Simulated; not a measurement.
# WS$_{2}$: Ta on a W site

Method: DFT PBE+D3(BJ), scalar-relativistic, plane waves, PAW. Settings: 420 eV cutoff, 2×2×2 k-mesh, Gaussian smearing of 0.01 eV, collinear spin in charge 0 alone.

Host crystal, relaxed:

```
W S
1.0
     3.15972    0.00000    0.00000
    -1.57986    2.73639    0.00000
     0.00000    0.00000   16.93947
W S
1 2
Direct
  0.33333 0.66667 0.00000
  0.66667 0.33333 0.90696
  0.66667 0.33333 0.09304
```

Supercell of 48 atoms, rows in host cell vectors: 0 -4 0; 4 4 0; 0 0 1. Atoms relax at the host's cell, keeping the symmetry that the supercell leaves at the site. The cell is small, so energies carry finite-size errors of tenths of an eV. The host's Kohn–Sham gap is 1.92 eV.

Spin-orbit coupling is left out, which matters for the bands and energies of heavy elements.

Defect: Ta on a W site at (0.333, 0.667, 0.000) of the host cell, charge 0.

(1) Give the relaxed supercell.

Answers

(1)
```xyz
48
Lattice="6.3194 -10.9456 0.0000 6.3194 10.9456 0.0000 0.0000 0.0000 16.9395" Properties=species:S:1:pos:R:3 pbc="T T T"
Ta    4.7396   -6.3849    0.0000
W     3.1523   -3.6256    0.0000
W     1.5822   -0.9108    0.0000
W     6.3356   -9.1392    0.0000
W     6.3268   -3.6256    0.0000
W     4.7396   -0.9122    0.0000
W     3.1597    1.8243    0.0000
W     7.9228   -6.3900    0.0000
W     7.8970   -0.9108    0.0000
W     6.3195    1.8243    0.0000
W     4.7396    4.5580    0.0000
W     9.4721   -3.6526    0.0000
W     9.4630    1.8064    0.0000
W     7.8757    4.5556    0.0000
W     6.3265    7.2930    0.0000
W    11.0590   -0.9040    0.0000
S     6.3550   -7.3176   15.3581
S     4.7396   -4.5196   15.3581
S     3.1575   -1.8123   15.3602
S     1.5891    0.9042   15.3602
S     7.8979   -4.5614   15.3656
S     6.3216   -1.8123   15.3602
S     4.7396    0.9121   15.3648
S     3.1712    3.6444   15.3602
S     9.4798   -1.8247   15.3671
S     7.8900    0.9042   15.3602
S     6.3079    3.6444   15.3602
S     4.7396    6.3857   15.3671
S    11.0590    0.9137   15.3656
S     9.4436    3.6280   15.3581
S     7.9006    6.3841   15.3656
S     6.3188    9.1209   15.3671
S     6.3550   -7.3176    1.5814
S     4.7396   -4.5196    1.5814
S     3.1575   -1.8123    1.5792
S     1.5891    0.9042    1.5792
S     7.8979   -4.5614    1.5738
S     6.3216   -1.8123    1.5792
S     4.7396    0.9121    1.5746
S     3.1712    3.6444    1.5792
S     9.4798   -1.8247    1.5724
S     7.8900    0.9042    1.5792
S     6.3079    3.6444    1.5792
S     4.7396    6.3857    1.5724
S    11.0590    0.9137    1.5738
S     9.4436    3.6280    1.5814
S     7.9006    6.3841    1.5738
S     6.3188    9.1209    1.5724
```
Around the defect: 6 S at 2.44 Å. The run ended with a moment of 1.00 μB, which may not be the ground spin state.

Wall time of the runs with 48 atoms in the input, where recorded: PBE+D3(BJ) single point, 54 s on 4 threads of Arm Neoverse V1; PBE+D3(BJ) relaxation (2 runs), 1.9 to 2.3 min each on 4 threads of Intel Xeon Platinum 8488C (Sapphire Rapids). Launch command of the longest: `dft run input.yaml --threads 4 --pin off --max-ram 10240MiB --backend cpu --events-out ev --progress --plain --runs-dir out`. The times give a sense of scale, and aren't a controlled comparison. The machines were shared, so the times are rough. The program was a development build.
